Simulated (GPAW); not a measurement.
# CdTe (F-43m) in GPAW: notebook, part 2 of 2

GPAW 26.7.0.

### 4 Equation of state, RPBE+D4

run.py reads:

```python
import spglib
from ase import Atoms
from ase.calculators.mixing import SumCalculator
from ase.eos import EquationOfState
from ase.io import Trajectory, read
from ase.units import GPa
from dftd4.ase import DFTD4
from gpaw import GPAW, PW

atoms = read('CdTe.cif')
cell, positions, numbers = spglib.find_primitive(
    (atoms.cell[:], atoms.get_scaled_positions(), atoms.numbers), symprec=1e-4)
atoms = Atoms(numbers, cell=cell, scaled_positions=positions, pbc=True)

traj = Trajectory('eos.traj', 'w')
volumes, energies = [], []
for x in [0.94, 0.96, 0.98, 1.0, 1.02, 1.04, 1.06]:
    a = atoms.copy()
    a.set_cell(atoms.cell * x**(1 / 3), scale_atoms=True)
    calc = GPAW(mode=PW(600),
                xc='RPBE',
                kpts={'size': (6, 6, 6), 'gamma': True},
                occupations={'name': 'fermi-dirac', 'width': 0.05},
                nbands=18,
                convergence={'density': 1e-05, 'energy': 1e-05},
                maxiter=150,
                txt=f'eos-{x:.2f}.txt')
    a.calc = SumCalculator([calc, DFTD4(method='rpbe')])
    energies.append(a.get_potential_energy())
    volumes.append(a.get_volume())
    p = -a.get_stress()[:3].mean() / GPa
    calc.write(f'eos-{x:.2f}.gpw')
    traj.write(a)
    print(f'{x:.2f} {volumes[-1]:10.4f} A^3 {energies[-1]:14.6f} eV {p:9.3f} GPa', flush=True)

v0, e0, B = EquationOfState(volumes, energies, eos='birchmurnaghan').fit()
print(f'V0 = {v0:.4f} A^3, E0 = {e0:.6f} eV, B0 = {B / GPa:.2f} GPa')
```

CdTe.cif reads:

```cif
data_CdTe
_cell_length_a 6.41000000
_cell_length_b 6.41000000
_cell_length_c 6.41000000
_cell_angle_alpha 90.00000000
_cell_angle_beta 90.00000000
_cell_angle_gamma 90.00000000
_space_group_name_H-M_alt 'F-43m'
_space_group_name_Hall 'F -4 2 3'
_space_group_IT_number 216
loop_
_space_group_symop_operation_xyz
'x,y,z'
'y,-x,-z'
'-x,-y,z'
'-y,x,-z'
'x,-y,-z'
'y,x,z'
'-x,y,-z'
'-y,-x,z'
'z,x,y'
'-z,y,-x'
'z,-x,-y'
'-z,-y,x'
'-z,x,-y'
'z,y,x'
'-z,-x,y'
'z,-y,-x'
'y,z,x'
'-x,-z,y'
'-y,z,-x'
'x,-z,-y'
'-y,-z,x'
'x,z,y'
'y,-z,-x'
'-x,z,-y'
'x,y+1/2,z+1/2'
'y,-x+1/2,-z+1/2'
'-x,-y+1/2,z+1/2'
'-y,x+1/2,-z+1/2'
'x,-y+1/2,-z+1/2'
'y,x+1/2,z+1/2'
'-x,y+1/2,-z+1/2'
'-y,-x+1/2,z+1/2'
'z,x+1/2,y+1/2'
'-z,y+1/2,-x+1/2'
'z,-x+1/2,-y+1/2'
'-z,-y+1/2,x+1/2'
'-z,x+1/2,-y+1/2'
'z,y+1/2,x+1/2'
'-z,-x+1/2,y+1/2'
'z,-y+1/2,-x+1/2'
'y,z+1/2,x+1/2'
'-x,-z+1/2,y+1/2'
'-y,z+1/2,-x+1/2'
'x,-z+1/2,-y+1/2'
'-y,-z+1/2,x+1/2'
'x,z+1/2,y+1/2'
'y,-z+1/2,-x+1/2'
'-x,z+1/2,-y+1/2'
'x+1/2,y,z+1/2'
'y+1/2,-x,-z+1/2'
'-x+1/2,-y,z+1/2'
'-y+1/2,x,-z+1/2'
'x+1/2,-y,-z+1/2'
'y+1/2,x,z+1/2'
'-x+1/2,y,-z+1/2'
'-y+1/2,-x,z+1/2'
'z+1/2,x,y+1/2'
'-z+1/2,y,-x+1/2'
'z+1/2,-x,-y+1/2'
'-z+1/2,-y,x+1/2'
'-z+1/2,x,-y+1/2'
'z+1/2,y,x+1/2'
'-z+1/2,-x,y+1/2'
'z+1/2,-y,-x+1/2'
'y+1/2,z,x+1/2'
'-x+1/2,-z,y+1/2'
'-y+1/2,z,-x+1/2'
'x+1/2,-z,-y+1/2'
'-y+1/2,-z,x+1/2'
'x+1/2,z,y+1/2'
'y+1/2,-z,-x+1/2'
'-x+1/2,z,-y+1/2'
'x+1/2,y+1/2,z'
'y+1/2,-x+1/2,-z'
'-x+1/2,-y+1/2,z'
'-y+1/2,x+1/2,-z'
'x+1/2,-y+1/2,-z'
'y+1/2,x+1/2,z'
'-x+1/2,y+1/2,-z'
'-y+1/2,-x+1/2,z'
'z+1/2,x+1/2,y'
'-z+1/2,y+1/2,-x'
'z+1/2,-x+1/2,-y'
'-z+1/2,-y+1/2,x'
'-z+1/2,x+1/2,-y'
'z+1/2,y+1/2,x'
'-z+1/2,-x+1/2,y'
'z+1/2,-y+1/2,-x'
'y+1/2,z+1/2,x'
'-x+1/2,-z+1/2,y'
'-y+1/2,z+1/2,-x'
'x+1/2,-z+1/2,-y'
'-y+1/2,-z+1/2,x'
'x+1/2,z+1/2,y'
'y+1/2,-z+1/2,-x'
'-x+1/2,z+1/2,-y'
loop_
_atom_site_label
_atom_site_type_symbol
_atom_site_symmetry_multiplicity
_atom_site_Wyckoff_symbol
_atom_site_fract_x
_atom_site_fract_y
_atom_site_fract_z
_atom_site_occupancy
Te1 Te 4 c 0.2500000000 0.2500000000 0.2500000000 1
Cd1 Cd 4 a 0.0000000000 0.0000000000 0.0000000000 1
```

Potentials or basis: the program's PAW data sets (release 1.2.1) made for this functional, pw.

Command:

```sh
> OMP_NUM_THREADS=1 python run.py
```

What it wrote:

```text
__  _  _
 | _ |_)|_||  |
 |__||  | ||/\| - 26.7.0

Input parameters:
  mode=PW(ecut=600.0),
  convergence={'density': 1e-05, 'energy': 1e-05},
  kpts=MonkhorstPack(size=(6, 6, 6), gamma=True),
  maxiter=150,
  nbands=18,
  occupations=Occupations(name='fermi-dirac', width=0.05),
  xc=XC(name='RPBE')

Diagonalizing LCAO Hamiltonian
Converting LCAO to pw mode

            Te

       Cd

Atoms  # Å, Bohr magnetons
|   | symbol |        x |        y |        z |    initial magnetic moments |
|---|--------|----------|----------|----------|-----------------------------|
| 0 |     Te | 1.569787 | 1.569787 | 1.569787 | ( 0.0000,  0.0000,  0.0000) |
| 1 |     Cd | 0.000000 | 0.000000 | 0.000000 | ( 0.0000,  0.0000,  0.0000) |

Unit cell  # Å
| periodic |        x |        y |        z |  lengths |    angles |
|----------|----------|----------|----------|----------|-----------|
|      yes | 0.000000 | 3.139573 | 3.139573 | 4.440027 | 60.000000 |
|      yes | 3.139573 | 0.000000 | 3.139573 | 4.440027 | 60.000000 |
|      yes | 3.139573 | 3.139573 | 0.000000 | 4.440027 | 60.000000 |

Number of symmetries: 24
Symmetry operations  # r_c * U_cc + t_c -> r_c
|    | kind |            matrix            |
|----|------|------------------------------|
|  0 |  E   |  1, 0, 0,  0, 1, 0,  0, 0, 1 |
|  1 |  σ   |  1, 0, 0,  0, 0, 1,  0, 1, 0 |
|  2 |  σ   |  1, 0,-1,  0, 1,-1,  0, 0,-1 |
|  3 |  C3  |  1, 0,-1,  0, 0,-1,  0, 1,-1 |
|  4 |  C3  |  1,-1, 0,  0,-1, 1,  0,-1, 0 |
[... 133 lines left out ...]
  Fourier metric: weight=20.0, sigma=0.015

occupation numbers:
  Fermi-Dirac:
    width: 0.0500  # eV

poisson solver:
  ecut: 4800.0  # eV

xc functional:
  name: RPBE with 2 nearest neighbor stencil

convergence criteria:
- Maximum integral of absolute [dens]ity change: 1e-05 electrons / valence electron
- Maximum [total energy] change in last 3 cyles: 1e-05 eV / valence electron
- Maximum integral of absolute [eigenst]ate change: 4e-08 eV^2 / valence electron
maximum number of iterations: 150

SCF iterations
|iter     | |      energy | eigst |  dens |
|---------|-|-------------|-------|-------|
|iter:   1| |   -4.326599 | -0.32 |       |
|iter:   2| |   -4.283877 | -2.34 | -1.24 |
|iter:   3| |   -4.120625 | -1.74 | -1.28 |
|iter:   4| |   -4.121687 | -3.15 | -1.75 |
|iter:   5| |   -4.122026 | -3.71 | -2.17 |
|iter:   6| |   -4.122131 | -5.12 | -2.84 |
|iter:   7| |   -4.122140c| -6.25 | -3.48 |
|iter:   8| |   -4.122141c| -7.35 | -4.31 |
|iter:   9| |   -4.122141c| -7.70c| -4.95 |
|iter:  10| |   -4.122141c| -8.30c| -5.53c|

Converged in 10 steps
Energy contributions relative to reference atoms: (reference = -336981.643095)

Energy contributions:
  Kinetic:          30.198200
  Coulomb:         -26.733713
  Zero:              0.263563
  External:          0.000000
  Xc:               -7.850190
  Entropy:          -0.000000
  Spinorbit:         0.000000
  ----------------------------
  Free energy:      -4.122141
  Extrapolated:     -4.122141

dipole moment: (-25.425933, -25.425933, -25.425933)  # |e|*Ang

Fermi level: 5.537
Eigenvalues  # (at kpt = [0.000, 0.000, 0.000])
| band index |      eig [eV] | occ [0-2] |
|------------|---------------|-----------|
|          0 |        -6.808 |     2.000 |
|          1 |        -3.723 |     2.000 |
|          2 |        -3.723 |     2.000 |
|          3 |        -3.723 |     2.000 |
|          4 |        -3.387 |     2.000 |
|          5 |        -3.387 |     2.000 |
[... 10 lines left out ...]
|         16 |        15.139 |     0.000 |
|         17 |        15.139 |     0.000 |

Gap: 1.212 eV
Transition (v -> c):
  (s=0, k=0, n=8, [0.00, 0.00, 0.00]) -> (s=0, k=0, n=9, [0.00, 0.00, 0.00])
No difference between direct/indirect transitions

Stress tensor  # eV/Ang^3
|         x |         y |         z |
|-----------|-----------|-----------|
| -0.059420 | -0.000000 |  0.000000 |
| -0.000000 | -0.059420 |  0.000000 |
|  0.000000 |  0.000000 | -0.059420 |

# Writing to eos-0.94.gpw (mode='')
```

stdout:

```text
0.94    61.8931 A^3      -5.531382 eV     5.113 GPa
0.96    63.2099 A^3      -5.568260 eV     3.859 GPa
0.98    64.5268 A^3      -5.595411 eV     2.740 GPa
1.00    65.8437 A^3      -5.613847 eV     1.741 GPa
1.02    67.1606 A^3      -5.624503 eV     0.850 GPa
1.04    68.4774 A^3      -5.628271 eV     0.053 GPa
1.06    69.7943 A^3      -5.625833 eV    -0.659 GPa
V0 = 68.5936 A^3, E0 = -5.628290 eV, B0 = 38.75 GPa
```

eos-0.96.txt:

```text
SCF iterations
|iter     | |      energy | eigst |  dens |
|---------|-|-------------|-------|-------|
|iter:   1| |   -4.399367 | -0.33 |       |
|iter:   2| |   -4.356296 | -2.33 | -1.24 |
|iter:   3| |   -4.192840 | -1.74 | -1.28 |
|iter:   4| |   -4.194028 | -3.17 | -1.76 |
|iter:   5| |   -4.194332 | -3.71 | -2.18 |
[... 43 lines left out ...]
|         16 |        14.903 |     0.000 |
|         17 |        14.903 |     0.000 |

Gap: 1.147 eV
Transition (v -> c):
  (s=0, k=0, n=8, [0.00, 0.00, 0.00]) -> (s=0, k=0, n=9, [0.00, 0.00, 0.00])
No difference between direct/indirect transitions

Stress tensor  # eV/Ang^3
|         x |         y |         z |
|-----------|-----------|-----------|
| -0.050379 |  0.000000 |  0.000000 |
|  0.000000 | -0.050379 |  0.000000 |
|  0.000000 |  0.000000 | -0.050379 |

# Writing to eos-0.96.gpw (mode='')
```

Results:

```
Equilibrium volume                      : 34.30 Å³/atom
Bulk modulus                            : 39 GPa
Pressure derivative of the bulk modulus : 4.9
```

Energy against volume, from the lowest point:
| volume (Å³/atom) | energy (meV/atom) |
| --- | --- |
| 30.947 | 48.44 |
| 31.605 | 30.01 |
| 32.263 | 16.43 |
| 32.922 | 7.21 |
| 33.580 | 1.88 |
| 34.239 | 0.00 |
| 34.897 | 1.22 |

The run has no spin-orbit coupling, so splittings on Te are missing.

### 5 Summary

```csv
level,potentials or basis,eigensolver,V0 of scaled cells (Å³/atom),B0 (GPa)
OLYP+D3(BJ),"PAW data sets generated in the run's folder for this functional, pw",davidson,32.67,42
RPBE+D3(BJ),"the program's PAW data sets (release 1.2.1) made for this functional, pw",-,-,-
RPBE+D4,"the program's PAW data sets (release 1.2.1) made for this functional, pw",-,34.30,39
```

Alike in all rows: task equation of state; no spin polarisation; cell as given; k mesh 6 × 6 × 6; cutoff (eV) 600; smearing fermi-dirac 0.05 eV.

Caveats: the minimum lies near or beyond the end of the volumes run (some runs).

Total energies depend on the potentials used, so only differences within one code and one set of settings carry meaning.

### 6 Against experiment

Step 2. Measured bulk modulus of CdTe: 42 GPa (powder; quoted in “Multiscale insight into the Cd1-xZnxTe vibrational-mechanical properties -- High-pressure experiments and ab initio calculations”, 2023, arxiv:2306.14539). This calculation gives 42 GPa (-0.5 %). The fit is for a static lattice scaled at fixed shape and fixed fractional positions.

Step 4. Measured bulk modulus of CdTe: 42 GPa (powder; quoted in “Multiscale insight into the Cd1-xZnxTe vibrational-mechanical properties -- High-pressure experiments and ab initio calculations”, 2023, arxiv:2306.14539). This calculation gives 39 GPa (-7.7 %). The fit is for a static lattice scaled at fixed shape and fixed fractional positions.
